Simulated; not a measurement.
Convergence of AgI

```
CELL_PARAMETERS angstrom
0.00000 3.23650 3.23650
3.23650 0.00000 3.23650
3.23650 3.23650 0.00000
ATOMIC_POSITIONS crystal
Ag 0.00000 0.00000 0.00000
I 0.75000 0.75000 0.75000
```

Atom numbers follow the list: Ag1, I2.

The cell is COD entry 9008829, as deposited and not checked against the literature; nothing was relaxed. It differs from other determinations.

Spin–orbit coupling is left out, though it moves levels of the heavy atoms by tenths of an eV or more.

Method: DFT, PBE, all-electron LAPW, scalar-relativistic.

Settings: a Γ-centred 7×7×7 k mesh, Fermi–Dirac smearing of 0.03 eV, basis error target 1 meV/atom, no spin polarisation. One setting is then changed at a time.

```csv
k mesh,free energy less the base's (meV/atom),P (GPa),gap on the mesh (eV),cutoff chosen (eV)
7×7×7 (base),0.0,2.25,1.339,251
2×2×2,?,5.19,?,251
4×4×4,9.7,2.40,1.336,251
5×5×5,2.1,2.28,1.338,251
10×10×10,-0.2,2.24,1.340,251
```

Question: What belongs in the row "2×2×2", column "free energy less the base's (meV/atom)"?

Answer: 321.

Question: Give the missing entry: row "2×2×2", column "gap on the mesh (eV)".

Answer: 1.290.

Time and hardware: 5 timed runs behind this (inputs of 2 atoms) needed 2.2 to 20 s of wall time each (median 5.4 s), on one thread (processor not recorded). The program was a development build.
